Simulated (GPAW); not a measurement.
Write an ASE script for GPAW 26.7.0 that does the following.

- Task: equation of state
- Functional: LDA
- Potentials or basis: the program's PAW data sets (release 1.2.1) made for this functional
- Cutoff: 600 eV
- Basis: pw
- k mesh: 6 × 6 × 4
- Occupations: fermi-dirac, width 0.05 eV
- Spin: no spin polarisation
- Maxiter: 150
- Eos scales: [0.94, 0.96, 0.98, 1.0, 1.02, 1.04, 1.06]

The system is Te2Pd (Merenskyite).

```
Te Pd
1.0
     4.03650    0.00000    0.00000
    -2.01825    3.49571    0.00000
     0.00000    0.00000    5.12620
Te Pd
2 1
Direct
  0.66667 0.33333 0.75000
  0.33333 0.66667 0.25000
  0.00000 0.00000 0.00000
```

The input as run:

run.py

```python
from ase import Atoms
from ase.eos import EquationOfState
from ase.io import Trajectory
from ase.units import GPa
from gpaw import GPAW, PW

atoms = Atoms(['Te', 'Te', 'Pd'],
              cell=[[4.0365, 0.0, 0.0],
                    [-2.01825, 3.4957115424, 0.0],
                    [0.0, 0.0, 5.1262]],
              scaled_positions=[[0.6666666667, 0.3333333333, 0.75],
                                [0.3333333333, 0.6666666667, 0.25],
                                [0.0, 0.0, 0.0]],
              pbc=True)

traj = Trajectory('eos.traj', 'w')
volumes, energies = [], []
for x in [0.94, 0.96, 0.98, 1.0, 1.02, 1.04, 1.06]:
    a = atoms.copy()
    a.set_cell(atoms.cell * x**(1 / 3), scale_atoms=True)
    calc = GPAW(mode=PW(600),
                xc='LDA',
                kpts={'size': (6, 6, 4), 'gamma': True},
                occupations={'name': 'fermi-dirac', 'width': 0.05},
                nbands=26,
                convergence={'density': 1e-05, 'energy': 1e-05},
                maxiter=150,
                txt=f'eos-{x:.2f}.txt')
    a.calc = calc
    energies.append(a.get_potential_energy(force_consistent=True))
    volumes.append(a.get_volume())
    p = -a.get_stress()[:3].mean() / GPa
    calc.write(f'eos-{x:.2f}.gpw')
    traj.write(a)
    print(f'{x:.2f} {volumes[-1]:10.4f} A^3 {energies[-1]:14.6f} eV {p:9.3f} GPa', flush=True)

v0, e0, B = EquationOfState(volumes, energies, eos='birchmurnaghan').fit()
print(f'V0 = {v0:.4f} A^3, E0 = {e0:.6f} eV, B0 = {B / GPa:.2f} GPa')
```

Potentials or basis: the program's PAW data sets (release 1.2.1) made for this functional, pw.

Command:

```sh
$ OMP_NUM_THREADS=1 python run.py
```

It gave:

```json
{
 "Equilibrium volume": "23.99 Å³/atom",
 "Bulk modulus at fixed shape and positions": "99 GPa",
 "Pressure derivative of the bulk modulus": "5.0"
}
```

Caveat: the cell was scaled at fixed shape and fractional positions, which overstates the stiffness of a crystal with free parameters, most of all of layers and chains.

Wall time 6.6 min on 1 thread of Intel(R) Xeon(R) Processor @ 2.50GHz (Skylake/Cascade Lake), with other jobs on the host, peak memory 0.31 GiB.
